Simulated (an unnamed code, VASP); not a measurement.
One calculation of Fe, two programs

The input INCAR:

```
SYSTEM = Fe
PREC = Accurate
ENCUT = 520
EDIFF = 1E-8
ISMEAR = -1
SIGMA = 0.08
LREAL = .False.
LASPH = .True.
NELM = 100
ALGO = Normal
ISIF = 2
LWAVE = .False.
LCHARG = .False.
GGA = PE
LEFG = .True.
NBANDS = 15
```

Contents of KPOINTS:

```
regular mesh
0
Gamma
  17 17 10
  0 0 0
```

File POSCAR:

```
Fe
1.0
    2.4818982858      0.0000000000      0.0000000000
   -1.2409491429      2.1493869651      0.0000000000
    0.0000000000      0.0000000000      3.9172856485
Fe
2
Direct
    0.3333333333      0.6666666667      0.2500000000
    0.6666666667      0.3333333333      0.7500000000
```

Input for the unnamed code:

```yaml
crystal:
  lattice:
    - [2.4818982858, 0.0, 0.0]
    - [-1.2409491429, 2.1493869651, 0.0]
    - [0.0, 0.0, 3.9172856485]
  atoms:
    - { symbol: Fe, position: [0.3333333333, 0.6666666667, 0.25] }
    - { symbol: Fe, position: [0.6666666667, 0.3333333333, 0.75] }
kpoints:
  mp_grid: { grid: [17, 17, 10] }
scf:
  occupations: { method: fermi_dirac, width: 0.08 }
hamiltonian:
  xc: pbe
  pseudopotentials: { kind: paw }
output:
  forces: true
  stress: true
  eigenvalues: true
  efg: { contact_densities: true }
```

Change from the starting cell: volume scaled by 1.06, PAW files.

Alike in both runs: task electric field gradients; functional PBE; k mesh 17 × 17 × 10; occupations fermi-dirac, width 0.08 eV; no spin polarisation.

|  | VASP | unnamed code |
| --- | --- | --- |
| version | VASP 6.6.1 | unnamed code |
| potentials or method | VASP PAW PBE potentials, release 64 (Fe) | PAW with the unnamed code's default frozen-core files, scalar-relativistic |
| plane-wave cutoff (eV) | 520 | 420 |
| valence electrons in the cell | 16 | 32 |

```csv
,VASP,unnamed code,unnamed code less VASP
pressure (GPa),-6.9,-6.4,+0.54
largest component of the traceless stress (GPa),0.24,0.35,+0.119
Vzz of the field gradient on the site that differs most (V/Å²),-7.0,-3.8,+3.21
```

The two sets of potentials don't hold the same shells in valence.

Caveats: the run has no spin polarisation. Spin polarisation is off, so any magnetic state and its effect on volume and gap are missing.

Run times:

|  | unnamed code | VASP |
| --- | --- | --- |
| wall time | 7 s | not given |
| run on | 1 thread | 1 core |
| processor | Arm Neoverse V1 | AMD EPYC 7R13 (Zen 3) |
| launch command | `dft run input.yaml --threads 1 --pin off --max-ram 3072MiB --backend cpu --events-out ev --progress --plain --runs-dir out` | `mpirun -np 1 vasp_std > vasp.out` |

Each run was timed once on a host shared with other jobs, which can slow it. A time includes anything else that the run computed. The unnamed code was a development build.
